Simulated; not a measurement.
Ba2FeReO6: do energies and stresses tell the same story?

All numbers below come from DFT PBE+U, scalar-relativistic, plane waves, PAW.

Cutoff 420 eV; k points 8×8×8 on the computed 10-atom cell (Γ-centred); Gaussian smearing, width 0.10 eV; U_eff Fe 5.30 eV on the d shells (Löwdin-orthogonalised atomic orbitals); collinear spin from starting moments 0 0 4.13 -0.65 0 0 0 0 0 0 μB.

Relaxed cell: Fm-3m, a = 8.136 Å, b = 8.136 Å, c = 8.136 Å, α = 90.00°, β = 90.00°, γ = 90.00°, 10 atoms in the primitive cell. Whether it is the stable form of this composition wasn't checked.

Energies at zero smearing and pressures from the stress tensor, at volumes with shape and atoms relaxed:
```tsv
V (Å³/atom)	E − E(first) (meV/atom)	P (GPa)
11.847	0.00	24.27
12.251	-50.94	16.42
12.654	-83.84	9.88
13.058	-101.64	4.45
13.462	-107.01	-0.04
13.866	-102.13	-3.69
14.270	-88.91	-6.64
14.808	-61.20	-9.64
```

Task: Check P = −dE/dV between neighbouring volumes, and get the bulk modulus from the pressures alone.

Result: With 1 eV/Å³ = 160.2 GPa:
| middle V (Å³/atom) | −ΔE/ΔV (GPa) | mean P (GPa) |
| --- | --- | --- |
| 12.049 | 20.209 | 20.347 |
| 12.453 | 13.053 | 13.154 |
| 12.856 | 7.058 | 7.168 |
| 13.260 | 2.131 | 2.208 |
| 13.664 | -1.936 | -1.863 |
| 14.068 | -5.243 | -5.165 |
| 14.539 | -8.245 | -8.141 |

The two differ by 0.14 GPa at most. The mean of two end pressures misses the average over a step by about ΔV² P″/12, up to 0.11 GPa here; with that taken off 0.02 GPa remains. Around V = 13.462 Å³/atom, the two neighbours give B = −V ΔP/ΔV = 13.462 × 8.14 / 0.808 = 135.7 GPa, against B0 = 134.0 GPa from the Birch–Murnaghan fit of the energies.

The state reached may not be the lowest one. Spin-orbit coupling is left out, which matters for the bands of heavy elements.

Only this magnetic start was tried.

Cost: 9 runs of about 50 core-minutes in all, on Arm Neoverse V1 (shared hosts).